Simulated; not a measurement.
# Run, ScCuO2

The input, for the program (plane waves, PAW):

```yaml
crystal:
  lattice:
    - [3.22716446, 0.0, 0.0]
    - [-1.61358223, 2.79480344, 0.0]
    - [0.0, 0.0, 11.4367692]
  atoms:
    - { symbol: Cu, position: [0.3333, 0.6667, 0.25] }
    - { symbol: Cu, position: [0.6666, 0.3333, 0.75] }
    - { symbol: Sc, position: [0.0, 0.0, 0.0] }
    - { symbol: Sc, position: [0.0, 0.0, 0.5] }
    - { symbol: O, position: [0.3333, 0.6667, 0.08953] }
    - { symbol: O, position: [0.6666, 0.3333, 0.58953] }
    - { symbol: O, position: [0.3333, 0.6667, 0.41047] }
    - { symbol: O, position: [0.6667, 0.3334, 0.91047] }
  symmetry: { tolerance: 0.0003 }
kpoints:
  mp_grid: { grid: [9, 9, 3], shift: [0, 0, 0] }
  band_path:
    path:
      - [0.0, 0.0, 0.0]
      - [0.5000002, -2.7e-07, 0.0]
      - [0.33333347, 0.33333294, 0.0]
      - [0.0, 0.0, 0.0]
      - [0.0, 0.0, 0.5]
      - [0.5000002, -2.7e-07, 0.5]
      - [0.33333347, 0.33333294, 0.5]
      - [0.0, 0.0, 0.5]
      - [0.5000002, -2.7e-07, 0.5]
      - [0.5000002, -2.7e-07, 0.0]
      - [0.33333347, 0.33333294, 0.5]
    npoints: 6
magnetization:
  spin_polarized: false
scf:
  occupations: { method: methfessel_paxton, width: 0.039 }
  lower_state_search: "off"
  max_iter: 200
hamiltonian:
  pseudopotentials: { kind: paw }
  xc: r2scan
basis:
  ecutwfc: 500
  fft_grid_basis: typed
output:
  forces: true
  stress: true
  eigenvalues: true
  bader: true
  populations: true
  elf: true
  write_potential: true
  volumetric_format: npy
  dos:
    e_range: [-12, 8]
    de: 0.05
    projected: { site_lists: { Cu: [Cu], O: [O], Sc: [Sc] } }
checkpoint:
  read: saved_state
```

The saved state is an earlier solution for the same cell, perhaps on another mesh. 

Output (shortened):

```
Warning: the atoms were moved onto the symmetric positions of the space group found under crystal.symmetry.tolerance 3.0e-4 (fractional; no operation is sought that the atoms, as they stand in a round, miss by more than twice it, and no atom is moved by as much as it), and the run uses the moved positions.
Pseudopotentials: kind: paw
Pseudopotential: Cu, paw, valence charge 19, recommended cutoff 500 eV (meta_gga), Cu.paw
Pseudopotential: Sc, paw, valence charge 11, recommended cutoff 500 eV (meta_gga), Sc.paw
Pseudopotential: O, paw, valence charge 6, recommended cutoff 500 eV (meta_gga), O.paw
Functional definition: r2SCAN
  exchange = r2scan_x(k0 = k0, k1 = k1, a1 = a1)
  correlation = r2scan_c
Crystal: 8 atoms, lattice volume = 103.152 Å³
Basis set: ecut = 500 eV, 2591 PW (Γ), exchange–correlation on 96×96×360 points (64 copies of the dense FFT grid, shifted against one another)
Bands: 51, of which v1, the nominal top of the filled ones, is band 42 counted from 1 (41 counted from 0)
Symmetry: 24 space group operations
Space group: P63/mmc (ITA 194), of the structure as read, at distance tolerance 1.4e-3 Å
k-points: 24 of 243
Initial density: read from a saved state, or passed on in memory by an earlier SCF of this step, an earlier step, the calling program or the single point that the run made first
Functional: x = r2scan, c = r2scan; τ floored in thin density (d = 2e-4 eV/Å³)
SCF iter   1: F=—  Δρ=1.07e-3  dr2=3.87e-4  dr2_τ=2.51e-3
SCF iter   2: F=—  S|Δr|=    0.00e0  Δρ=6.26e-4  dr2=1.24e-4  dr2_τ=8.20e-5
SCF iter   3: F=—  S|Δr|=    0.00e0  Δρ=3.86e-4  dr2=4.24e-5  dr2_τ=4.60e-5
SCF iter   4: F=—  S|Δr|=    0.00e0  Δρ=1.18e-4  dr2=5.38e-6  dr2_τ=2.56e-6
SCF iter   5: F=—  S|Δr|=    0.00e0  Δρ=3.45e-5  dr2=5.03e-7  dr2_τ=2.31e-7
SCF iter   6: F=-19828.3509 eV  S|Δr|=    0.00e0  Δρ=1.25e-5  dr2=9.92e-8  dr2_τ=9.46e-9
Free energy (F): -19828.3509 eV
Harris-Foulkes:  -19828.3509 eV  (|F-HF|=1.16e-7)
Internal energy: -19828.3509 eV  (E = F + TS)
E sigma→0 (E₀):  -19828.3509 eV
Fermi energy:    10.4987 eV
--- Per-component energies (eV) ---
  E_band       = -1361.2376
  E_kinetic    = 1830.5373
  E_local      = -13272.7875  (includes V_loc(G=0)·N_el)
  E_nonlocal   = 1146.2396
  E_hartree    = 5606.0354
  E_xc         = -663.0861
  E_vxc        = -956.8275  (∫ρ·V_xc dr)
  E_paw        = -5930.2791  (= ΣΔE_a)
  E_vpaw       = -1383.9114  (= ΣTr[D̂ρ^β])
  E_aug_tail   = 0.0042  (compensation charges beyond the density's cutoff)
  E_vtau       = 63.4688  (kinetic-family band-sum trace: ∫τ·v_τ [+ j·A + Jᵃ·Aᵃ] dr)
  E_ewald      = -8543.8077
  E_core_change = -1.2070  (= ΣΔE_core)
  E_smearing   =  0.0000  (= −TS)
--- Forces (eV/Å), atoms counted from 1 ---
  atom   1  Cu     0.0000     0.0000     0.0000
  atom   2  Cu     0.0000     0.0000     0.0000
  atom   3  Sc     0.0000     0.0000     0.0000
  atom   4  Sc     0.0000     0.0000     0.0000
  atom   5  O      0.0000     0.0000     0.0426
  atom   6  O      0.0000     0.0000     0.0426
  atom   7  O      0.0000     0.0000    -0.0426
  atom   8  O      0.0000     0.0000    -0.0426
--- Stress (GPa, compression-positive) ---
       -1.6666       0.0000       0.0000
        0.0000      -1.6666       0.0000
        0.0000       0.0000      -3.6773
  P = ⅓ Tr σ = -2.3368 GPa (-23.368 kbar)
```

Origin: a database entry at a rescaled volume.

Timing: the run behind this (8 atoms in its input) needed 98 s of wall time on one thread (processor not recorded). The program was a development build.
